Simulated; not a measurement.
Relaxed sheet of Sc$_{2}$C:

```xyz
3
Lattice="3.2842 0.0000 0.0000 -1.6421 2.8442 0.0000 0.0000 0.0000 30.9232" Properties=species:S:1:pos:R:3 pbc="T T F"
Sc    0.0000    1.8961   14.2427
C     0.0000    0.0000   15.4616
Sc    1.6421    0.9481   16.6806
```

Computed with DFT PBE+D3(BJ), scalar-relativistic, plane waves, PAW. Settings: cutoff 420 eV, Γ-centred mesh 15×15×1 on the computed 3-atom cell, Gaussian smearing of 0.10 eV; no spin polarisation. The sheet is isolated along c (Coulomb cut-off).

Atoms relax at each strain; stress is positive in compression. Unstrained: gap none (metal or semimetal), thickness 2.438 Å.

(1) How does it respond to strain along y (x held) of -2, +2, +5 %?

Answers

(1)
| strain (%) | ΔE (meV/cell) | σxx (N/m) | σyy (N/m) | gap | thickness (Å) |
| --- | --- | --- | --- | --- | --- |
| -2 | 11.2 | 0.38 | 2.03 | none (metal or semimetal) | 2.460 |
| +2 | 11.5 | -0.24 | -1.83 | none (metal or semimetal) | 2.413 |
| +5 | 66.0 | -0.37 | -4.15 | none (metal or semimetal) | 2.372 |

Wall times with 3 atoms in the input, where recorded: PBE+D3(BJ) cell relaxation (2 runs), 57 to 65 s each; PBE+D3(BJ) relaxation (3 runs), 76 to 86 s each. They ran on one thread (processor not recorded). The times give a sense of scale, and aren't a controlled comparison. The program was a development build.
